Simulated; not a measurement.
A first try at a convergence test of the k-point mesh of AlRu, space group Pm-3m, using the program's Python interface.

Contents of `alru.cif`:
```cif
data_AlRu
_cell_length_a 2.991600
_cell_length_b 2.991600
_cell_length_c 2.991600
_cell_angle_alpha 90.00000
_cell_angle_beta 90.00000
_cell_angle_gamma 90.00000
_symmetry_space_group_name_H-M 'P 1'
_symmetry_Int_Tables_number 1
loop_
_symmetry_equiv_pos_as_xyz
'x, y, z'
loop_
_atom_site_label
_atom_site_type_symbol
_atom_site_fract_x
_atom_site_fract_y
_atom_site_fract_z
Al1 Al    0.000000    0.000000    0.000000
Ru2 Ru    0.500000    0.500000    0.500000
```

`kconv_alru.py`:
```python
# -*- coding: utf-8 -*-
"""k-point test for AlRu."""

import dft
from ase.io import read

atoms = read("alru.cif")
cell = dft.Crystal.from_ase(atoms)

job = (
    cell.calculation()
    .basis(450)
    .occupations("fixed")
    .functional(dft.Functional.PBE)
    .scf(max_iterations=55)
    .forces()
    .stress()
)

rows = []
for value in [1.0, 0.6, 0.4, 0.3]:
    r = job.kpoints(spacing=value).run().report
    rows.append((value, r["free_energy_ev"] / len(r["lattice"]["sites"]), r["n_iterations"], sum(r["stress_gpa"][i][i] for i in range(3)) / 3, max(abs(f) for row in r["forces_ev_ang"] for f in row), r["n_kpoints"]))

print("spacing (1/A)   F/atom (eV)    iterations       P (GPa)  max component (eV/A)      k-points")
for row in rows:
    print(f"{str(row[0]):>12s}  {row[1]:12.5f}  {row[2]:12d}  {row[3]:12.3f}  {row[4]:20.4f}  {row[5]:12d}")

# the last row is the reference
for row in rows[:-1]:
    shift = 1000 * (row[1] - rows[-1][1])
    print(f"{row[0]}: {shift:+.2f} meV/atom" + ("  (within 2 meV)" if abs(shift) < 2 else ""))
```

```console
$ python kconv_alru.py
Traceback (most recent call last):
  File "kconv_alru.py", line 22, in <module>
    r = job.kpoints(spacing=value).run().report
        ~~~~~~~~~~~~~~~~~~~~~~~~~~~~~~^^
  ...
dft.RefusalError: inconsistent input (scf.occupations.method, magnetization): a σ = 0 step fill (method: fixed, or a smearing width below the step floor) cannot realise an odd electron count (19) without a locked total moment — the per-k integer fill puts the same N_el/2 bands in each spin channel; set magnetization.spin_polarized: true with magnetization.spin_locking.lock_magnetization: hard and an odd magnetization.initial_magnetization (the unpaired electron then fills one channel), or use a smearing method with a finite width, such as fermi_dirac
$ echo $?
1
```
(Library frames cut from the traceback.)

Find the fault and give the corrected script.

The fault: fixed occupations with an odd electron count and no spin, which leaves one band half filled. The correction:

```diff
--- before
+++ after
@@ -12,3 +12,3 @@
     .basis(450)
-    .occupations("fixed")
+    .occupations("cold", width=0.1)
     .functional(dft.Functional.PBE)
```

The mended script runs so:

Running `python kconv_alru.py` prints:
```text
spacing (1/A)   F/atom (eV)    iterations       P (GPa)  max component (eV/A)      k-points
         1.0   -3208.59857             6         3.701                0.0000             4
         0.6   -3208.86276             5         0.273                0.0000            10
         0.4   -3208.73072             5         2.484                0.0000            20
         0.3   -3208.71449             5         2.867                0.0000            35
1.0: +115.92 meV/atom
0.6: -148.26 meV/atom
0.4: -16.23 meV/atom
```

The run is spin-unpolarised. Forces vanish by symmetry here and test nothing. Pressure is positive in compression. The starting cell is as deposited in a crystallographic database; the results hold for this polymorph, which needn't be the stable one. Shifts are counted from the finest mesh, which is itself no proven limit. Finished in 3.1 s on 1 thread of Arm Neoverse V2, on a shared host, peak memory 0.4 GiB.
